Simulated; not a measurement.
The system is TiNi.

```
Ni Ti
1.0
     2.79989    0.00000    0.00000
    -0.00131    4.17109    0.00000
    -0.45186   -0.00906    4.64906
Ni Ti
2 2
Direct
  0.02096 0.24946 0.17805
  0.97904 0.75054 0.82195
  0.56461 0.74955 0.28832
  0.43539 0.25045 0.71168
```

The cell is a database's computed one.

Base run:

* Program: an electronic-structure code
* Functional: PBEsol
* Potentials or basis: all-electron LAPW, scalar-relativistic
* Cutoff: 272 eV
* Density cutoff: 1086 eV
* Basis error allowed: 0.002 eV/atom
* k mesh: 10 × 7 × 6
* Occupations: fermi-dirac, width 0.05 eV
* Spin: collinear spin, ferromagnetic start
* Starting moments: [1.0, 1.0, 1.0, 1.0] μB

Its results: pressure -6.5 GPa; net moment 0.00 μB per cell; largest force 0.257 eV/Å.

**Question.** After a change of settings the same cell gave: pressure -12.0 GPa; net moment 0.00 μB per cell; largest force 0.335 eV/Å. Which change was it?
A. functional from PBEsol to LDA
B. basis error allowed from 0.002 eV/atom to 0.001 eV/atom
C. functional from PBEsol to r2SCAN

**Answer.** A.

LDA binds more tightly than PBEsol, so the same cell stands under less pressure.

Not every run made on this cell is shown here.

Wall times with 4 atoms in the input: LDA band structure, 88 s; PBEsol band structure, 96 s; PBEsol single point, 1.7 min; r2SCAN band structure, 2.8 min. They ran on 4 threads of Arm Neoverse V1 or Arm Neoverse V2. Each time covers all that its run computed. The hosts were shared with other jobs. The program was a development build.
